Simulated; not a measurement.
**Sensitivity of the gradients in CaGe2O5 to the input**

This input was run with an electronic-structure code:

```yaml
crystal:
  lattice:
    - [3.2817101548, -4.4030153, 0.0]
    - [3.2817101548, 4.4030153, 0.0]
    - [-2.7156325054, 0.0, 6.3385436992]
  atoms:
    - { symbol: Ca, position: [0.67097702, 0.32902298, 0.75] }
    - { symbol: Ca, position: [0.32902298, 0.67097702, 0.25] }
    - { symbol: Ge, position: [0.68491063, 0.31508937, 0.25] }
    - { symbol: Ge, position: [0.31508937, 0.68491063, 0.75] }
    - { symbol: Ge, position: [0.0, 0.0, 0.0] }
    - { symbol: Ge, position: [0.0, 0.0, 0.5] }
    - { symbol: O, position: [0.09686071, 0.69292402, 0.89876228] }
    - { symbol: O, position: [0.30707598, 0.90313929, 0.60123772] }
    - { symbol: O, position: [0.90313929, 0.30707598, 0.10123772] }
    - { symbol: O, position: [0.69292402, 0.09686071, 0.39876228] }
    - { symbol: O, position: [0.36636046, 0.24676867, 0.07341643] }
    - { symbol: O, position: [0.75323133, 0.63363954, 0.42658357] }
    - { symbol: O, position: [0.93133507, 0.06866493, 0.75] }
    - { symbol: O, position: [0.06866493, 0.93133507, 0.25] }
    - { symbol: O, position: [0.24676867, 0.36636046, 0.57341643] }
    - { symbol: O, position: [0.63363954, 0.75323133, 0.92658357] }
kpoints:
  mp_grid: { grid: [5, 5, 4], shift: [0.5, 0.5, 0.5] }
scf:
  occupations: { method: fermi_dirac, width: 0.02 }
hamiltonian:
  xc: pbe
  pseudopotentials: { kind: paw, frozen_core: stored }
  dispersion: d3bj
output:
  forces: true
  stress: true
  populations: true
  efg: { quadrupole_moments_barn: { Ca: -0.0408, Ge: -0.196, O: -0.02558 } }
  write_density: true
  write_potential: true
  elf: true
  volumetric_format: npy
```

It converged. Of its output the block on the nuclei alone is shown, without the SCF iterations, energies, forces and stress (one atom of each set):

```
--- PAW observables at the nuclei: V_zz in 10²¹ V/m², potentials from the cell's mean, atoms counted from 1 ---
  atom   1  Ca V_zz =    +5.153118   η = 0.2072   by run symmetry: allowed   C_q = -5.0838 MHz
            electrostatic potential = -2217.347487 V   contact ρ = none
  atom   3  Ge V_zz =    -2.107313   η = 0.9765   by run symmetry: allowed   C_q = +9.9871 MHz
            electrostatic potential = -4321.781364 V   contact ρ = none
  atom   5  Ge V_zz =    -8.780062   η = 0.0946   by run symmetry: allowed   C_q = +41.6110 MHz
            electrostatic potential = -4321.545923 V   contact ρ = none
  atom   7  O  V_zz =   +10.013922   η = 0.4065   by run symmetry: allowed   C_q = -6.1938 MHz
            electrostatic potential = -624.015313 V   contact ρ = none
  atom  11  O  V_zz =   +11.066211   η = 0.3434   by run symmetry: allowed   C_q = -6.8447 MHz
            electrostatic potential = -624.296768 V   contact ρ = none
  atom  13  O  V_zz =   +12.818630   η = 0.5190   by run symmetry: allowed   C_q = -7.9286 MHz
            electrostatic potential = -624.922133 V   contact ρ = none
```

Question: Can these gradients be trusted, and how do they compare with a run on standard settings?

Answer: They agree with the standard run. Against the standard input the change is `kpoints.mp_grid.shift`: not typed → [0.5, 0.5, 0.5]; `hamiltonian.dispersion`: not typed → d3bj. A site carries the number of its first atom; V_zz in 10²¹ V/m².

| site | atom | V_zz standard | η standard | V_zz here | η here |
| --- | --- | --- | --- | --- | --- |
| Ca | 1 | 5.15 | 0.21 | 5.15 | 0.21 |
| Ge3 | 3 | -2.11 | 0.98 | -2.11 | 0.98 |
| Ge5 | 5 | -8.78 | 0.09 | -8.78 | 0.09 |
| O7 | 7 | 10.01 | 0.41 | 10.01 | 0.41 |
| O11 | 11 | 11.07 | 0.34 | 11.07 | 0.34 |
| O13 | 13 | 12.82 | 0.52 | 12.82 | 0.52 |

All printed values agree. The dispersion term itself leaves the density as it is. SCF iterations: 7 and 7.

On the reference run: At this cell the PBE pressure is 6 GPa, so with PBE the cell would grow if it were relaxed. The entry's cell may itself be off. The largest force is 0.4 eV/Å, so the atoms aren't at the calculated equilibrium and relaxing them would move these values.

Cost: of two timed runs behind this (inputs of 16 atoms), the shorter took 12 s of wall time and the longer 13 s, on one thread of AMD EPYC 9R45 (Zen 5). Launch command: `dft run input.yaml --threads 1 --pin off --max-ram 3072MiB --backend cpu --events-out ev --progress --plain --runs-dir out`. The hosts were shared, so the times are rough. The program was a development build.
